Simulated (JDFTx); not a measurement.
# ZrSeS (P3m1) in JDFTx: reference runs

Reference runs on ZrSeS: the cell as given and a disturbed copy.

Program: JDFTx 1.7.0 (patched build). These are calculated values, not measurements. Logs are shortened: lines on timing, memory, paths and dates and some standing lists are left out, and cuts for length are marked. The log counts tension as positive stress, the text compression.

### 1 The structure

Symmetry: P3m1, No. 156, trigonal system. Conventional cell: a = 3.750 Å, b = 3.750 Å, c = 6.235 Å, α = 90.00°, β = 90.00°, γ = 120.00°. Around Zr (site symmetry 3m) lie 3 S at 2.57 Å and 3 Se at 2.70 Å. Se (site symmetry 3m) is surrounded by 3 Zr at 2.70 Å. S (site symmetry 3m) is surrounded by 3 Zr at 2.57 Å.

The cell comes from a database or a generator and needn't be the stable form of this composition.

### 2 Single point, PBEsol

Input file ZrSeS.in:

```
lattice \
    7.0865180069    -3.5432590034     0.0000000000 \
    0.0000000000     6.1371046182     0.0000000000 \
    0.0000000000     0.0000000000    11.7821039261
coords-type Lattice
ion Zr     0.0000000000     0.0000000000     0.0125095500 1
ion Se     0.6666666667     0.3333333333     0.7533784300 1
ion S      0.3333333333     0.6666666667     0.2341120300 1

ion-species pseudo/Zr.upf
ion-species pseudo/Se.upf
ion-species pseudo/S.upf
elec-cutoff 43 344
elec-ex-corr gga-PBEsol
kpoint-folding 8 8 5
elec-smearing Fermi 0.0018374661
elec-n-bands 24
electronic-SCF nIterations 100 energyDiffThreshold 1e-09
electronic-minimize nIterations 30 energyDiffThreshold 1e-7
converge-empty-states yes
forces-output-coords Cartesian

dump-name run.$VAR
dump End Ecomponents EigStats BandEigs Kpoints Forces Stress
```

Potentials or basis: PseudoDojo-SR-PBEsol-0.4.1-standard with smoothed tails.

Launch:

```sh
> jdftx -c 1 -i ZrSeS.in -o ZrSeS.out
```

Output:

```text
*************** JDFTx 1.7.0 (patched build) ***************

Input parsed successfully to the following command list (including defaults):
[... the input with its defaults ...]

---------- Setting up symmetries ----------

Found 24 point-group symmetries of the bravais lattice
Found 6 space-group symmetries with basis
Applied RMS atom displacement 3.34062e-10 bohrs to make symmetries exact.

---------- Initializing the Grid ----------
R =
[      7.08652     -3.54326            0  ]
[            0       6.1371            0  ]
[            0            0      11.7821  ]
unit cell volume = 512.412
G =
[   0.886639   0.511901         -0  ]
[          0     1.0238          0  ]
[          0         -0   0.533282  ]
Minimum fftbox size, Smin = [  60  60  100  ]
Chosen fftbox size, S = [  60  60  100  ]

---------- Initializing tighter grid for wavefunction operations ----------
R =
[      7.08652     -3.54326            0  ]
[            0       6.1371            0  ]
[            0            0      11.7821  ]
unit cell volume = 512.412
G =
[   0.886639   0.511901         -0  ]
[          0     1.0238          0  ]
[          0         -0   0.533282  ]
Minimum fftbox size, Smin = [  44  44  72  ]
Chosen fftbox size, S = [  48  48  72  ]

---------- Exchange Correlation functional ----------
Initalized PBEsol GGA exchange.
Initalized PBEsol GGA correlation.

---------- Setting up pseudopotentials ----------
Width of ionic core gaussian charges (only for fluid interactions / plotting) set to 0

Reading pseudopotential file 'pseudo/Zr.upf':
  'Zr' pseudopotential, 'PBESOL' functional
  Generated using ONCVPSP code by D. R. Hamann
  12 valence electrons, 4 orbitals, 6 projectors, 1001 radial grid points, with lMax = 2
    4S    l: 0   occupation:  2.0   eigenvalue: -2.001217
    4P    l: 1   occupation:  6.0   eigenvalue: -1.191752
    4D    l: 2   occupation:  2.0   eigenvalue: -0.132729
    5S    l: 0   occupation:  2.0   eigenvalue: -0.164081
  Core radius for overlap checks: 1.48 bohrs.

Reading pseudopotential file 'pseudo/Se.upf':
  'Se' pseudopotential, 'PBESOL' functional
  Generated using ONCVPSP code by D. R. Hamann
  16 valence electrons, 3 orbitals, 6 projectors, 1001 radial grid points, with lMax = 2
    3D    l: 2   occupation: 10.0   eigenvalue: -1.952113
    4S    l: 0   occupation:  2.0   eigenvalue: -0.635470
    4P    l: 1   occupation:  4.0   eigenvalue: -0.239251
  Core radius for overlap checks: 1.83 bohrs.

Reading pseudopotential file 'pseudo/S.upf':
  'S' pseudopotential, 'PBESOL' functional
  Generated using ONCVPSP code by D. R. Hamann
  6 valence electrons, 2 orbitals, 6 projectors, 1001 radial grid points, with lMax = 2
    3S    l: 0   occupation:  2.0   eigenvalue: -0.631879
    3P    l: 1   occupation:  4.0   eigenvalue: -0.256451
  Core radius for overlap checks: 1.58 bohrs.

Initialized 3 species with 3 total atoms.

Folded 1 k-points by 8x8x5 to 320 k-points.

---------- Setting up k-points, bands, fillings ----------
Adding inversion symmetry to k-mesh for non-inversion-symmetric unit cell.
Reduced to 40 k-points under symmetry.
Computing the number of bands and number of electrons
Calculating initial fillings.
nElectrons:  34.000000   nBands: 24   nStates: 40

----- Setting up reduced wavefunction bases (one per k-point) -----
average nbasis = 6900.972 , ideal nbasis = 6901.062

---------- Setting up ewald sum ----------
Optimum gaussian width for ewald sums = 2.658253 bohr.
Real space sum over 1521 unit cells with max indices [  6  6  4  ]
Reciprocal space sum over 2873 terms with max indices [  6  6  8  ]

---------- Allocating electronic variables ----------
Initializing wave functions:  linear combination of atomic orbitals
Note: number of bands (24) exceeds available atomic orbitals (23)
Zr pseudo-atom occupations:   s ( 2 2 )  p ( 6 )  d ( 2 )
Se pseudo-atom occupations:   s ( 2 )  p ( 4 )  d ( 10 )
S pseudo-atom occupations:   s ( 2 )  p ( 4 )
	FillingsUpdate:  mu: +0.256845863  nElectrons: 34.000000
LCAOMinimize: Iter:   0  F: -169.0167229723790570  |grad|_K:  5.236e-03  alpha:  1.000e+00
	FillingsUpdate:  mu: +0.263358231  nElectrons: 34.000000
LCAOMinimize: Iter:   1  F: -169.0584412590346801  |grad|_K:  4.060e-03  alpha:  7.192e-02  linmin: -3.728e-01  cgtest:  9.410e-01
LCAOMinimize: Encountered beta<0, resetting CG.
[... 15 lines of inner loops ...]
LCAOMinimize: Iter:   6  F: -169.1082482356027299  |grad|_K:  3.753e-06  alpha:  2.528e-01  linmin: -1.915e-03  cgtest:  6.795e-03
	FillingsUpdate:  mu: +0.296204108  nElectrons: 34.000000
LCAOMinimize: Iter:   7  F: -169.1082483247684536  |grad|_K:  2.550e-06  alpha:  5.486e-01  linmin: -1.067e-04  cgtest: -2.274e-03
LCAOMinimize: Converged (|Delta F|<1.000000e-06 for 2 iters).

-------- Electronic minimization -----------
Will mix electronic density at each iteration.
	FillingsUpdate:  mu: +0.296204108  nElectrons: 34.000000
	FillingsUpdate:  mu: +0.283731731  nElectrons: 34.000000
SCF: Cycle:  0   F: -169.136440149865990   dF: -2.819e-02   |Residual|: 1.165e-01   |deigs|: 6.668e-02
	FillingsUpdate:  mu: +0.283540022  nElectrons: 34.000000
SCF: Cycle:  1   F: -169.201510712856191   dF: -6.507e-02   |Residual|: 5.313e-02   |deigs|: 1.241e-02
	FillingsUpdate:  mu: +0.284427622  nElectrons: 34.000000
SCF: Cycle:  2   F: -169.208189344264753   dF: -6.679e-03   |Residual|: 1.999e-02   |deigs|: 4.575e-03
	FillingsUpdate:  mu: +0.285593226  nElectrons: 34.000000
SCF: Cycle:  3   F: -169.209403681184483   dF: -1.214e-03   |Residual|: 9.737e-03   |deigs|: 1.093e-03
	FillingsUpdate:  mu: +0.286671675  nElectrons: 34.000000
SCF: Cycle:  4   F: -169.209473207371985   dF: -6.953e-05   |Residual|: 2.858e-03   |deigs|: 1.219e-03
	FillingsUpdate:  mu: +0.287110143  nElectrons: 34.000000
SCF: Cycle:  5   F: -169.209494616694968   dF: -2.141e-05   |Residual|: 1.271e-03   |deigs|: 4.659e-04
	FillingsUpdate:  mu: +0.287313767  nElectrons: 34.000000
SCF: Cycle:  6   F: -169.209496706453081   dF: -2.090e-06   |Residual|: 3.154e-04   |deigs|: 2.716e-04
	FillingsUpdate:  mu: +0.287351095  nElectrons: 34.000000
SCF: Cycle:  7   F: -169.209497189958768   dF: -4.835e-07   |Residual|: 1.076e-04   |deigs|: 3.673e-05
	FillingsUpdate:  mu: +0.287344664  nElectrons: 34.000000
SCF: Cycle:  8   F: -169.209497351038436   dF: -1.611e-07   |Residual|: 6.659e-05   |deigs|: 1.299e-05
	FillingsUpdate:  mu: +0.287347079  nElectrons: 34.000000
SCF: Cycle:  9   F: -169.209497425008351   dF: -7.397e-08   |Residual|: 2.984e-05   |deigs|: 6.755e-06
	FillingsUpdate:  mu: +0.287344038  nElectrons: 34.000000
SCF: Cycle: 10   F: -169.209497456100678   dF: -3.109e-08   |Residual|: 1.286e-05   |deigs|: 7.251e-06
	FillingsUpdate:  mu: +0.287344278  nElectrons: 34.000000
SCF: Cycle: 11   F: -169.209497471511042   dF: -1.541e-08   |Residual|: 7.824e-06   |deigs|: 8.042e-06
	FillingsUpdate:  mu: +0.287343634  nElectrons: 34.000000
SCF: Cycle: 12   F: -169.209497479502289   dF: -7.991e-09   |Residual|: 4.648e-06   |deigs|: 4.686e-06
	FillingsUpdate:  mu: +0.287343617  nElectrons: 34.000000
SCF: Cycle: 13   F: -169.209497482774793   dF: -3.273e-09   |Residual|: 2.736e-06   |deigs|: 2.676e-06
	FillingsUpdate:  mu: +0.287343366  nElectrons: 34.000000
SCF: Cycle: 14   F: -169.209497484826045   dF: -2.051e-09   |Residual|: 1.161e-06   |deigs|: 2.574e-06
	FillingsUpdate:  mu: +0.287343447  nElectrons: 34.000000
SCF: Cycle: 15   F: -169.209497485459622   dF: -6.336e-10   |Residual|: 1.557e-06   |deigs|: 1.156e-06
	FillingsUpdate:  mu: +0.287343382  nElectrons: 34.000000
SCF: Cycle: 16   F: -169.209497486008956   dF: -5.493e-10   |Residual|: 1.017e-06   |deigs|: 1.981e-06
SCF: Converged (|Delta E|<1.000000e-09 for 2 iters).

Setting wave functions to eigenvectors of Hamiltonian
Converging empty states (this may take a while): |deigs|: 3.685e-06

# Stress tensor in Cartesian coordinates [Eh/a0^3]:
[  0.000100826            0            0  ]
[            0  0.000100826            0  ]
[            0            0  4.43691e-05  ]

# Ionic positions in lattice coordinates:
ion Zr   0.000000000000000   0.000000000000000   0.012509550000000 1
ion Se   0.666666666666667   0.333333333333333   0.753378430000000 1
ion S   0.333333333333333   0.666666666666667   0.234112030000000 1

# Forces in Cartesian coordinates:
force Zr   0.000000000000000  -0.000000000000000   0.001660620715056 1
force Se   0.000000000000000  -0.000000000000000   0.001669350894714 1
force S   0.000000000000000   0.000000000000000  -0.003328290412548 1

# Energy components:
   Eewald =      -95.6094251752895161
       EH =       58.2013819356465092
     Eloc =     -159.1645142978270258
      Enl =      -45.6831608152540269
      Exc =      -37.0550378689729669
 Exc_core =       13.6732962172453085
       KE =       96.4279645226326352
-------------------------------------
     Etot =     -169.2094954818190899
       TS =        0.0000020041898542
-------------------------------------
        F =     -169.2094974860089565

IonicMinimize: Iter:   0  F: -169.209497486008956  |grad|_K:  1.359e-03
IonicMinimize: None of the convergence criteria satisfied after 0 iterations.

#--- Lowdin population analysis ---
# oxidation-state Zr +0.735
# oxidation-state Se -0.270
# oxidation-state S -0.338

Dumping 'run.eigStats' ...
	eMin: -1.532197 at state 0 ( [ +0.000000 +0.000000 +0.000000 ] spin 0 )
	HOMO: +0.276101 at state 0 ( [ +0.000000 +0.000000 +0.000000 ] spin 0 )
	mu  : +0.287343
	LUMO: +0.299775 at state 20 ( [ +0.000000 +0.500000 +0.400000 ] spin 0 )
	eMax: +0.584099 at state 37 ( [ +0.250000 +0.375000 +0.000000 ] spin 0 )
	HOMO-LUMO gap: +0.023674
	Optical gap  : +0.044659 at state 0 ( [ +0.000000 +0.000000 +0.000000 ] spin 0 )
Done!
```

Run time: 8.2 min. Hardware: 1 thread of Arm Neoverse V1, shared host; peak memory 0.4 GiB.

What came out:

- Free energy: -4604.4250 eV
- Pressure: -2.4 GPa
- Largest force: 0.171 eV/Å
- Band gap on the k mesh: 0.64 eV, indirect (least direct gap 1.22 eV)
- Loewdin charges: Zr +0.73; Se -0.27; S -0.34 e

Forces on the atoms (eV/Å):
```
Zr   0.000  0.000  0.085
Se   0.000  0.000  0.086
S    0.000  0.000 -0.171
```

Stress tensor (GPa, compression positive):
```
-2.97  0.00  0.00
 0.00 -2.97  0.00
 0.00  0.00 -1.31
```

Caveat: an odd mesh through Γ misses points on the zone boundary, where band edges often lie; this functional lacks dispersion, which binds the layers, so the pressure and a relaxed spacing across them are unreliable.

### 3 Single point, PBEsol (atoms moved at random, drawn with an rms of 0.05 Å)

Edit ZrSeS.in of step 2 so:

```diff
@@ -5,5 +5,5 @@
 coords-type Lattice
-ion Zr     0.0000000000     0.0000000000     0.0125095500 1
-ion Se     0.6666666667     0.3333333333     0.7533784300 1
-ion S      0.3333333333     0.6666666667     0.2341120300 1
+ion Zr    -0.0099910000    -0.0210950000     0.0150260000 1
+ion Se     0.6634430000     0.3359560000     0.7568670000 1
+ion S      0.3404700000     0.6631350000     0.2309750000 1
```

Potentials or basis: PseudoDojo-SR-PBEsol-0.4.1-standard with smoothed tails.

Launch:

```sh
> jdftx -c 1 -i ZrSeS.in -o ZrSeS.out
```

Run time: 34 min. Hardware: 1 thread of Arm Neoverse V1, shared host; peak memory 1.4 GiB.

Results (log left out):

```
Free energy            : -4604.4144 eV
Pressure               : -1.3 GPa
Largest force          : 0.281 eV/Å
Band gap on the k mesh : 0.67 eV, indirect (least direct gap 1.23 eV)
Loewdin charges        : Zr +0.72; Se -0.27; S -0.33 e
```

Forces on the atoms (eV/Å):
```
Zr   0.092  0.211 -0.088
Se   0.132 -0.136 -0.065
S   -0.224 -0.075  0.152
```

Stress tensor (GPa, compression positive):
```
-1.99  0.40 -1.08
 0.40 -2.06  0.24
-1.08  0.24  0.13
```

Levels at points of the mesh, in eV from the valence-band top:
| k point | band 15 | band 16 | band 17 | band 18 | band 19 | band 20 |
| --- | --- | --- | --- | --- | --- | --- |
| (0.00, 0.00, 0.00) | -0.25 | -0.07 | 0.00 | 1.23 | 1.29 | 2.01 |
| (0.00, 0.50, 0.00) | -2.64 | -1.83 | -1.13 | 0.87 | 2.77 | 3.04 |
| (0.50, 0.00, 0.00) | -2.58 | -1.87 | -1.20 | 0.82 | 2.75 | 2.99 |
| (0.50, 0.50, 0.00) | -2.65 | -1.78 | -1.19 | 0.88 | 2.77 | 3.03 |

Caveat: an odd mesh through Γ misses points on the zone boundary, where band edges often lie.
